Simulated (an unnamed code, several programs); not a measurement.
CdO2H2 (started from an entry of an open crystallographic database) with hydrogen sites as listed, relaxed with r2SCAN in the unnamed code (plane waves, PAW): space group Cm (No. 8), monoclinic; conventional cell a = 6.575 Å, b = 10.226 Å, c = 3.428 Å, β = 120.0°, 9.98 Å³ an atom. Around Cd lie 6 O at 2.25–2.44 Å; around H lie 1 O at 0.98 Å; around H lie 1 O at 0.96 Å; around H lie 1 O at 0.97 Å; around O lie 1 H at 0.96 Å and 4 Cd at 2.37–2.44 Å; around O lie 1 H at 0.98 Å and 3 Cd at 2.25–2.28 Å; around O lie 1 H at 0.97 Å and 2 Cd at 2.37 Å. The cell was then scaled with its shape and fractional coordinates held, which makes it stiffer than a relaxed compression. Calculated for a static, non-magnetic cell.

```tsv
V (Å³/atom)	E (meV/atom)
9.384	14.69
9.983	0.00
10.282	3.13
10.582	11.90
```

**Question.** Pass a cubic E = c₀ + c₁u + c₂u² + c₃u³, with u = V − 10.058 Å³, through these points.

**Answer.** c₀ = 0.20, c₁ = +5.410, c₂ = 35.619, c₃ = -6.3770 (meV and Å³).

**Question.** Where is the minimum, and what bulk modulus follows?

**Answer.** dE/du = 0 at u = -0.074, so V₀ = 9.98 Å³. B = V₀ d²E/dV² = 9.98 × (2c₂ + 6c₃u) = 9.98 × 74.087 = 740 meV/Å³, and 1 meV/Å³ is 0.16022 GPa: 119 GPa. A third-order Birch-Murnaghan fit to all five points gives 9.98 Å³ and 118 GPa.

**Question.** Predict the energy and the pressure at the withheld volume, 9.683 Å³.

**Answer.** With u = -0.375: E ≈ 3.52 meV and P = −dE/dV ≈ +3.84 GPa. The run gives 3.48 meV and, from its stress, +3.82 GPa.

Cost: 5 of the runs behind this (r2SCAN single point; inputs of 10 atoms) took 16 to 17 s of wall time each (median 16 s), on 2 threads of Arm Neoverse V2. Launch command: `dft run input.yaml --threads 2 --pin off --max-ram 3686MiB --backend cpu --events-out ev --progress --plain --runs-dir out`. The hosts were shared, so the times are rough. The unnamed code was a development build.
